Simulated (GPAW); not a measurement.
AgPt3:

```
CELL_PARAMETERS angstrom
3.90000 0.00000 0.00000
0.00000 3.90000 0.00000
0.00000 0.00000 3.90000
ATOMIC_POSITIONS crystal
Pt 0.50000 0.50000 0.00000
Pt 0.50000 0.00000 0.50000
Pt 0.00000 0.50000 0.50000
Ag 0.00000 0.00000 0.00000
```

| Property | Result |
| --- | --- |
| Program | GPAW 26.7.0 |
| Task | relaxation of cell and atoms |
| Functional | PBEsol |
| Potentials or basis | PAW data sets generated in the run's folder for this functional |
| Cutoff | 600 eV |
| Basis | pw |
| k mesh | 6 × 6 × 6 |
| Occupations | fermi-dirac, width 0.05 eV |
| Spin | no spin polarisation |

At the start: pressure 7.9 GPa; volume 14.83 Å³/atom.

Question: Where does the relaxation end?

Answer: Over 4 steps the energy falls by 10.9 meV/atom and the volume is 15.29 Å³/atom (+3.1 %); space group Pm-3m (No. 221, to 0.05 Å).

The path:
```csv
step,energy change (eV),largest force (eV/Å),pressure (GPa),volume (Å³)
1,0.0000,0.0000,7.95,59.32
2,-0.0199,0.0000,5.79,59.79
3,-0.0437,0.0000,0.28,61.10
4,-0.0438,0.0000,0.01,61.17
```

Final structure:
```
Pt Ag
1.0
     3.94017    0.00000    0.00000
     0.00000    3.94017    0.00000
     0.00000    0.00000    3.94017
Pt Ag
3 1
Direct
  0.50000 0.50000 0.00000
  0.50000 0.00000 0.50000
  0.00000 0.50000 0.50000
  0.00000 0.00000 0.00000
```

Caveat: the real-space grid changes only in steps as the cell moves.

Cost: the PBEsol cell relaxation behind this (4 atoms in its input) took 3.2 min of wall time on one thread of Arm Neoverse V1. The host was shared with other jobs.
